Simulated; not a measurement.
## One run on FePt₃ (Pm-3m): field of 300 T on the spins

Method: DFT, LDA, all-electron LAPW, scalar-relativistic.

Command: `dft run input.yaml --threads 2 --pin off --max-ram 6144MiB --backend cpu --events-out ev --progress --plain --runs-dir out`

```yaml
crystal:
  lattice:
    - [3.864, 0.0, 0.0]
    - [0.0, 3.864, 0.0]
    - [0.0, 0.0, 3.864]
  atoms:
    - { symbol: Fe, position: [0.0, 0.0, 0.0], spin: 3.1 }
    - { symbol: Pt, position: [0.0, 0.5, 0.5], spin: 0.3 }
    - { symbol: Pt, position: [0.5, 0.0, 0.5], spin: 0.3 }
    - { symbol: Pt, position: [0.5, 0.5, 0.0], spin: 0.3 }
magnetization:
  spin_polarized: true
  magnetic_field: 300
kpoints:
  mp_grid: { grid: [8, 8, 8] }
scf:
  occupations: { method: fermi_dirac, width: 0.05 }
  convergence: { dr2_threshold: 1.0e-10 }
  lower_state_search: "off"
hamiltonian:
  xc: lda
  pseudopotentials: { kind: all_electron, lapw: { basis_error: 0.001 } }
output:
  forces: true
  stress: true
  eigenvalues: false
```

The program prints:

```
settings of this run that can trade accuracy for cost: output.eigenvalues: false. Do not mix this run's numbers with those of runs without the same settings; the input reference describes each key
LAPW: plane waves up to 8.568 Å⁻¹, error target 1.0e-3 eV per atom; small_component_spin mean_spin; Fe in spheres of 1.366 Å, 16 of its electrons in bands, Dirac shells []; Pt in spheres of 1.366 Å, 42 of its electrons in bands, Dirac shells [] (how accurate: hamiltonian.pseudopotentials.lapw.basis_error, Limitations)
Engine: dft
Pseudopotentials: kind: all_electron
Pseudopotential: Fe, LAPW, valence charge 16, lapw/all_electron/scalar/gaussian/Fe, Koelling and Harmon's equation, gaussian nucleus
Pseudopotential: Pt, LAPW, valence charge 42, lapw/all_electron/scalar/gaussian/Pt, Koelling and Harmon's equation, gaussian nucleus
Functional definition: SPW92
  exchange = slater_x
  correlation = pw_c
Crystal: 4 atoms, lattice volume = 57.691 Å³
Basis set: ecut = 279.72320915877646 eV, 619 PW (Γ), exchange–correlation at level 2
Bands: 88, of which v1, the nominal top of the filled ones, is band 71 counted from 1 (70 counted from 0)
Symmetry: 48 space group operations
Space group: Pm-3m (ITA 221), of the structure as read, at distance tolerance 3.9e-5 Å
Magnetic group: BNS 221.92 (UNI 1594), of the structure as read, at distance tolerance 3.9e-5 Å
k-points: 35 of 512
Non-local potential: Fe, projectors of the file, none
Non-local potential: Pt, projectors of the file, none
Initial density: superposition of atomic densities (chi_scale 0.1, normalization cell)
Starting moments: Σ|m| = 4 μB on 4 of 4 sites
Magnetic field: 300 T along the axis of the moments, on the spin alone (17.3651 meV per μB along it)
Initial wavefunctions: plane waves of lowest kinetic energy (no species holds an atomic orbital)
Functional: x = slater, c = lda
iter 1 solved again at ethr=1.43e-2 eV; its pass at ethr=1.00e-1 eV (dr2=2.03e1 eV) is discarded
SCF iter   1: F=—  HF=-1536617.560870 eV  |F-HF|=—  |Δ(HF+E_count)|=         —  Δρ=9.46e-2 (↑3.70e-2 ↓9.46e-2)  dr2=2.03e1  dr2_m=7.04e-1  M=2.243 μB ∫|m|=2.293 μB  β_m=0.30  ethr=1.43e-2  ⟨swp⟩=2.0  Hψ=36660  notcnv=0
preconditioner: auto → Kerker (q_TF=auto, 3.170 Å⁻¹)  [metal: Δε(μ)=0.012 eV  Ē_g=13.377 eV  σ=0.050 eV  W_gap=0.06  n_scr=26 (ndim 8)  ℏωp=30.1 eV  f_vac=0.000  D(μ)=4.66/eV (n_scr^D=56)]
spin=Collinear: Kerker preconditioning applied to the charge; magnetization (m = ρ↑ − ρ↓) channel mixes plain (no charge-response kernel on spin).
[...]
the basis was enlarged: its passes take 2.1 MiB over the memory plan, 2 of 2 planned eigensolver slots
[...]
Per-site moments (μB) at R_I (Å): [(3.1632032002094768, 1.3661302808954752), (0.3310379007226487, 1.3661302808954752), (0.3310379007226487, 1.3661302808954752), (0.3310379007226487, 1.3661302808954752)]
Free energy (F): -1536612.710829 eV
Harris-Foulkes:  -1536612.710829 eV  (|F-HF|=2.33e-10)
Internal energy: -1536612.666594 eV  (E = F + TS)
E sigma→0 (E₀):  -1536612.688711 eV
Entropy (-TS):   -0.044235 eV (-11.059 meV/atom)
Fermi energy:    26.242807 eV
--- Per-component energies (eV) ---
  E_band       = -10373.951443
  E_kinetic    = 1740279.721806
  E_xc         = -29702.616418
  E_zeeman     = -0.071549  (= −μ_B·B·M)
  E_electrostatic = -3247189.700434  (all electrons and nuclei)
  E_smearing   = -0.044235  (= −TS)
  E_closure    = 0.000000  (closes the sum)
  E_atoms      = -1536579.294010  (free atoms, spherical and without spin; not in F)
  Σ components = -1536612.710829   (vs F -1536612.710829, Δ=0.00e0)
  Basis errors (estimates in eV, not in F): energy 2.0e-4 per atom: plane waves 1.6e-4 (8.0e-5 summed), levels above the bands 3.3e-154, relativity 1.1e-8, radial functions 4.0e-5, core shells 1.7e-7; eigenvalues (radial functions only) 2.4e-6; not estimated: angular momenta, meshes, grids; target (lapw.basis_error) 1.0e-3; muffin-tin radii Fe 1.366 Å, Pt 1.366 Å
--- Forces (eV/Å), atoms counted from 1 ---
  atom   1  Fe     0.00000000     0.00000000     0.00000000
  atom   2  Pt    -0.00000000     0.00000000     0.00000000
  atom   3  Pt    -0.00000000    -0.00000000     0.00000000
  atom   4  Pt    -0.00000000     0.00000000    -0.00000000
  max |Σ_I F_I| component: 1.73e-30 eV/Å
--- Stress (GPa, compression-positive) ---
       -7.418760      -0.000000       0.000000
       -0.000000      -7.418760       0.000000
        0.000000       0.000000      -7.418760
  P = ⅓ Tr σ = -7.4188 GPa (-74.188 kbar)
settings of this run that can trade accuracy for cost: output.eigenvalues: false. Do not mix this run's numbers with those of runs without the same settings; the input reference describes each key
```

Site moments (μB): Fe1 3.16, Pt2 0.33, Pt3 0.33, Pt4 0.33. Cell moment 4.12 μB.

The magnetic group in the log treats spin as a scalar label, without spin–orbit coupling.

The runs typed with the search for lower states off end where their start leads. Spin–orbit coupling is left out although heavy atoms are present. The magnetic state is the one that this cell and start allow. It needn't be the compound's measured order, which may need a larger cell or be absent.

It took 2.5 min on 2 threads of Arm Neoverse V2, on a shared host, peak memory 1.1 GiB.
